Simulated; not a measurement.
**Band alignment of van der Waals layers**

Plane-wave DFT, PBE (D3 dispersion in the geometry where needed), scalar-relativistic PAW potentials, cutoff 420 eV, no spin-orbit coupling; no spin polarisation. Each layer was relaxed alone in vacuum; layers built from a prototype may never have been made or may have a lower form. Levels count down from the vacuum level.

```tsv
layer	valence top (eV)	conduction bottom (eV)
SnSe₂ (P-3m1 as a slab)	5.96	5.19
PtSe₂ (P-3m1 as a slab)	5.65	4.29
MgF₂ (P-3m1 as a slab, built from a prototype)	9.79	2.28
P (Pmna as a slab)	4.92	4.19
```

Problem. Line the vacuum levels up. What type is each pair, where do electrons and holes collect, and what gap is left across the pair?

Solution.
| pair | type | electrons | holes | highest valence top to lowest conduction bottom (eV) |
| --- | --- | --- | --- | --- |
| SnSe₂ / PtSe₂ | II (staggered) | SnSe₂ | PtSe₂ | 0.46 |
| SnSe₂ / MgF₂ | I (straddling) | SnSe₂ | SnSe₂ | 0.77 |
| SnSe₂ / P | III (broken) | SnSe₂ | P | -0.27 |
| PtSe₂ / MgF₂ | I (straddling) | PtSe₂ | PtSe₂ | 1.36 |
| PtSe₂ / P | II (staggered), close call | PtSe₂ | P | 0.63 |
| MgF₂ / P | I (straddling) | P | P | 0.73 |

Electrons fall to the conduction band that lies deepest under vacuum, holes rise to the shallowest valence band. Type II parts the carriers (detectors, tunnel transistors once the gap left is small), type I gathers them (emitters), and in type III charge moves over until a dipole builds up, so the rule fails there. It holds best for weak coupling; no stack was computed, and quasiparticle corrections widen the gap of a free layer by about 1 eV or more, and by 2 eV or more in MgF₂. That can turn type III into II. A close call has an offset or a gap across the pair under 0.1 eV in size, or puts a carrier in the layer whose edges move out most (as a rule the one with the wider gap) by a margin that the corrections can undo; such pairs can change type.

Spin-orbit coupling, left out, can lift the valence top by a tenth of an eV or more in selenides, tellurides and layers of other heavy elements.

Cost: about 4.9 core-minutes for the runs cited, on Arm Neoverse V1, Arm Neoverse V2, Intel Xeon Processor @ 2.70GHz (shared hosts).